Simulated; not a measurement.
Levels at Γ against strain in Li$_{2}$Se

```yaml
crystal:
  lattice:
    - [0.00000, 3.00250, 3.00250]
    - [3.00250, 0.00000, 3.00250]
    - [3.00250, 3.00250, 0.00000]
  atoms:
    - { symbol: Li, position: [0.25000, 0.25000, 0.25000] }
    - { symbol: Li, position: [0.75000, 0.75000, 0.75000] }
    - { symbol: Se, position: [0.00000, 0.00000, 0.00000] }
```

Atom numbers follow the list: Li1, Li2, Se3.

The geometry is COD entry 1011373, unchecked; take it as a test cell.

These are results of DFT, LDA, all-electron LAPW, scalar-relativistic, not measurements.

The runs use a Γ-centred 9×9×9 k mesh, Fermi–Dirac smearing of 0.03 eV, basis error target 1 meV/atom, no spin polarisation.

The strain is applied along the Cartesian axes of the cell as listed (the other components stay zero). Fractional coordinates are held (clamped ions).

Only quantities that a quadratic follows smoothly over the whole series are listed; rougher ones are left out.

```tsv
εzz	direct gap at Γ, from the mean of the top three filled levels (eV)	singlet less doublet of the top filled triplet at Γ (eV)
-0.0200	3.272	0.065
0.0000	3.188	0.000
0.0100	3.147	-0.033
0.0200	3.106	-0.067
```

Problem. Fit the series and give the slopes at zero strain.

Solution. Least-squares fits y = p0 + p1 x + p2 x² to the rows give direct gap at Γ, from the mean of the top three filled levels (eV): p1 = -4.15, p2 = 2.3; singlet less doublet of the top filled triplet at Γ (eV): p1 = -3.3, p2 = -2.7. Without spin–orbit coupling the singlet lies 3b(εzz − εxx) above the doublet in the usual convention, so the shear deformation potential is b = -1.10 eV.

Problem. One run, at εzz = -0.0100, is withheld. Predict its row.

Solution. The fits give 3.230, 0.033; the run gave 3.230, 0.033.

Timing: 5 timed runs behind this (inputs of 3 atoms) took 9.5 to 12 s of wall time each (median 11 s), on one thread of Arm Neoverse V2. Launch command: `dft run input.yaml --threads 1 --pin off --max-ram 4096MiB --backend cpu --events-out ev --progress --plain --runs-dir out`. The hosts were shared, so the times are rough. The program was a development build.
